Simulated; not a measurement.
# La₂O₃: ¹³⁹La nuclear quadrupole resonance

Cell: a computed structure from the Materials Project (it need not be an observed phase), taken as it stands.

Space group C2/m (No. 12); a = 14.7637, b = 3.7981, c = 9.2243 Å, β = 100.30°.

| site | Wyckoff | site symmetry | x | y | z |
| --- | --- | --- | --- | --- | --- |
| La1 | 4i | m | 0.3096 | 0.0000 | 0.8617 |
| La2 | 4i | m | 0.6345 | 0.0000 | 0.4925 |
| La4 | 4i | m | 0.0330 | 0.0000 | 0.8120 |
| O7 | 4i | m | 0.2003 | 0.0000 | 0.6273 |
| O8 | 4i | m | 0.1281 | 0.0000 | 0.2863 |
| O9 | 4i | m | 0.5258 | 0.0000 | 0.6566 |
| O10 | 4i | m | 0.1759 | 0.0000 | 0.9749 |
| O15 | 2b | 2/m | 0.5000 | 0.0000 | 0.0000 |

One atom of each set is listed; the run and its k-mesh use a cell of 15 atoms with edges of 7.62, 7.62, 9.22 Å.

Level of theory: DFT, PBE, plane waves and PAW (field gradients read without the response of the frozen cores, which leaves them typically 4 to 6 % off), scalar-relativistic, 550 eV cutoff, Γ-centred 6×6×3 k-points, Fermi–Dirac smearing 0.02 eV.

¹³⁹La: I = 7/2, Q = 206.0 mb (year-2017 value). Static lattice, zero field.

Sites with a gradient: La1 (2 atoms; 7 O at 2.39–2.87 Å); La2 (2 atoms; 7 O at 2.38–2.85 Å); La4 (2 atoms; 6 O at 2.36–2.67 Å).

Q: The simulated spectrum has lines at 2.88, 2.99, 4.73, 5.24, 5.87, 6.12, 9.66, 11.4, 12.5, 14.9, 19.3, 27.4 MHz. Sort them into the sets that belong together, and say which site each set most likely comes from.

A: For I = 7/2 and η = 0 the lines are |C_Q|/14 times 1, 2 and 3; η shifts the lowest up most. At large η the states mix, and weaker lines appear at sums of the main ones; lines under 5 % of the strongest are left out. La1: 5.24, 6.12, 9.66, 11.4 MHz (|C_Q| = 46.1 MHz, η = 0.47). La2: 2.88, 2.99, 4.73, 5.87 MHz (|C_Q| = 22.8 MHz, η = 0.56). La4: 12.5, 14.9, 19.3, 27.4 MHz (|C_Q| = 96.0 MHz, η = 0.75).

The sites follow from the calculation. Like point charges on the first shell alone (each adding as 1/d³) would give the same order, so the shape of the shell goes a long way to explain it.

Without spin–orbit coupling (the program notes it for La) the gradients can shift by some per cent, and by up to a factor of two, as the program warns.

The run took 74 s of wall time (73 s of CPU time) and 1 GiB at its peak, on 1 thread of Intel Xeon Platinum 8488C (Sapphire Rapids) (x86_64; 16 cores open to the job, memory cap 3.0 GiB, no GPU), a shared host with a load of 0.4 a core.
